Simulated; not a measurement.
Relaxation of VClO, step by step

Method: PBE, scalar-relativistic; collinear spin; PAW, 420 eV, 6×6×4 k-mesh, Gaussian smearing of 0.05 eV; PAW files: the program's generated set soft_2.

The chain of runs began from a cell as deposited in COD, expanded in volume.

```yaml
crystal:
  lattice:
    - [3.3109635357, 0.0, 0.0]
    - [0.0, 3.7925582318, 0.0]
    - [0.0, 0.0, 7.9362792628]
  atoms:
    - { symbol: V, position: [0.0, 0.5, 0.1148], spin: 2.0 }
    - { symbol: V, position: [0.5, 0.0, 0.8852], spin: 2.0 }
    - { symbol: Cl, position: [0.5, 0.5, 0.3279] }
    - { symbol: Cl, position: [0.0, 0.0, 0.6721] }
    - { symbol: O, position: [0.5, 0.5, 0.9542] }
    - { symbol: O, position: [0.0, 0.0, 0.0458] }
basis:
  ecutwfc: 420
  ecutrho_ratio: 4
kpoints:
  mp_grid: { grid: [6, 6, 4] }
hamiltonian:
  xc: pbe
scf:
  occupations: { method: gaussian, width: 0.05 }
output:
  forces: true
  stress: true
  eigenvalues: true
  populations: true
magnetization:
  spin_polarized: true
relax:
  f_tol: 0.03
  max_steps: 60
  cell: { stress_tol: 0.3 }
```

Launched as:
```sh
dft run input.yaml --threads 4 --pin off --max-ram 7168MiB --backend cpu --events-out ev --progress --plain --runs-dir out
```

Positions (Å) and forces (eV/Å) at the first step:

```xyz
6
Lattice="3.311 0.000 0.000 0.000 3.793 0.000 0.000 0.000 7.936" Properties=species:S:1:pos:R:3:forces:R:3 pbc="T T T"
V     0.000    1.896    0.911    0.000    0.000   -0.146
V     1.655    0.000    7.025    0.000    0.000    0.146
Cl    1.655    1.896    2.602    0.000    0.000   -0.110
Cl    0.000    0.000    5.334    0.000    0.000    0.110
O     1.655    1.896    7.573    0.000    0.000   -0.230
O     0.000    0.000    0.363    0.000    0.000    0.230
```

**Question.** Where does the relaxation end?

**Answer.** After 9 further evaluations the energy is 8.8 meV/atom lower and the largest force component 0.007 eV/Å; space group Pmmn.
```xyz
6
Lattice="3.338 0.000 0.000 0.000 3.813 0.000 0.000 0.000 8.528" Properties=species:S:1:pos:R:3 pbc="T T T"
V     0.000    1.907    0.875
V     1.669    0.000    7.652
Cl    1.669    1.907    2.554
Cl    0.000    0.000    5.973
O     1.669    1.907    8.117
O     0.000    0.000    0.411
```

The course:

```tsv
step	E − E(end) (meV/atom)	largest force component (eV/Å)	P (GPa)	a (Å)	b (Å)	c (Å)	accepted
1	8.83	0.230	0.59	3.311	3.793	7.936	yes
2	5.43	0.259	0.29	3.360	3.806	8.262	yes
3	3.76	0.117	0.01	3.339	3.806	8.303	yes
4	3.48	0.040	-0.01	3.337	3.803	8.324	yes
5	3.33	0.051	-0.07	3.342	3.808	8.279	yes
6	3.31	0.014	-0.01	3.341	3.807	8.288	yes
7	0.85	0.015	0.21	3.341	3.807	8.288	yes
8	0.87	0.017	-0.01	3.338	3.813	8.428	yes
9	1.13	0.007	0.07	3.338	3.813	8.528	yes
10	0.00	0.007	0.11	3.338	3.813	8.528	yes
```

Late in the path the plane-wave basis is renewed for the changed cell, which shifts energy and pressure at the same geometry (Pulay error), so rows before the renewal hold an offset.

Step 9 in full:

```xyz
6
Lattice="3.338 0.000 0.000 0.000 3.813 0.000 0.000 0.000 8.528" Properties=species:S:1:pos:R:3:forces:R:3 pbc="T T T"
V     0.000    1.907    0.875    0.000    0.000    0.002
V     1.669    0.000    7.652    0.000    0.000   -0.002
Cl    1.669    1.907    2.554    0.000    0.000    0.007
Cl    0.000    0.000    5.973    0.000    0.000   -0.007
O     1.669    1.907    8.117    0.000    0.000   -0.004
O     0.000    0.000    0.411    0.000    0.000    0.004
```

Cost: 71 s on 4 threads of Arm Neoverse V1, on a shared host, peak memory 0.63 GiB.

The structure is built of weakly bound layers, and this functional has no dispersion term, so their spacing and all that hangs on it (volume, the soft elastic constants, low modes, dielectric constants) are poorly given. The k-mesh is coarse, so small energy differences aren't converged.
